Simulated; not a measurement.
**Al4C3: a ladder of calculations**

Cell of run 1: a COD entry, taken as it stands.

```cif
data_Al4C3
_symmetry_space_group_name_H-M 'R-3m:H'
_symmetry_Int_Tables_number 166
_cell_length_a 3.3290
_cell_length_b 3.3290
_cell_length_c 24.9800
_cell_angle_alpha 90.000
_cell_angle_beta 90.000
_cell_angle_gamma 120.000
loop_
_atom_site_label
_atom_site_type_symbol
_atom_site_symmetry_multiplicity
_atom_site_Wyckoff_symbol
_atom_site_fract_x
_atom_site_fract_y
_atom_site_fract_z
Al1 Al 6 c 0.0000 0.0000 0.1280
Al3 Al 6 c 0.0000 0.0000 0.2930
C5 C 6 c 0.0000 0.0000 0.2170
C7 C 3 a 0.0000 0.0000 0.0000
```

One atom of each set is listed; the run and its k-mesh use a cell of 7 atoms with edges of 8.55, 8.55, 8.55 Å.

Relaxed positions (PBE, cell held):

Al1 (0.0000, 0.0000, 0.1299)
Al3 (0.0000, 0.0000, 0.2935)
C5 (0.0000, 0.0000, 0.2168)
C7 (0.0000, 0.0000, 0.0000)

All runs are DFT with the program (plane waves and PAW, scalar-relativistic unless spin–orbit coupling is named, Γ-centred meshes, Fermi–Dirac smearing where given) in this cell.

Run 1: PBE, atoms as given; 420 eV, 11×11×11 k-points, smearing 0.01 eV.
Run 2: r2SCAN, atoms as given; 500 eV, 11×11×11 k-points, smearing 0.01 eV.
Run 3: PBE, atoms relaxed; 420 eV, 11×11×11 k-points, smearing 0.01 eV.
Run 4: r2SCAN, at the relaxed atoms; 500 eV, 11×11×11 k-points, smearing 0.01 eV.
Run 5: r2SCAN, atoms relaxed; 500 eV, 11×11×11 k-points, smearing 0.01 eV.

Q: What does each run give, and what moves the gradients most?

A: 

| run | Al1 V_zz (η) | Al3 V_zz (η) | C7 V_zz (η) |
| --- | --- | --- | --- |
| 1 | 5.39 (0.00) | -4.16 (0.00) | -0.47 (0.00) |
| 2 | 5.37 (0.00) | -4.20 (0.00) | -0.52 (0.00) |
| 3 | 4.74 (0.00) | -3.96 (0.00) | -0.65 (0.00) |
| 4 | 4.72 (0.00) | -3.99 (0.00) | -0.71 (0.00) |
| 5 | 4.63 (0.00) | -4.00 (0.00) | -0.71 (0.00) |

V_zz in 10²¹ V/m²; 3 of the 4 sets of like atoms are followed. Against run 1, the gradient tensors on these sites move by at most 0.05 in run 2 (C7), 0.66 in run 3 (Al1), 0.68 in run 4 (Al1), 0.77 in run 5 (Al1). Taken one at a time, the positions of the atoms (as given or relaxed) move the tensors on these sites by up to 0.74 (largest principal value of the change, on Al1), the functional (r2SCAN with its higher cutoff) by 0.06 (C7).

With these PAW files V_zz is typically within 2 to 3 % of all-electron values, but misses above 10 % occur on Al. In runs 1, 2 the atoms aren't at the calculated equilibrium (largest force 0.59, 0.68 eV/Å).

Run times: 5 timed runs behind this (inputs of 7 atoms) took 14 s to 1.8 min of wall time each (median 37 s), on one thread of Arm Neoverse V2. Launch command: `dft run input.yaml --threads 1 --pin off --max-ram 3072MiB --backend cpu --events-out ev --progress --plain --runs-dir out`. The hosts were shared, so the times are rough. The program was a development build.
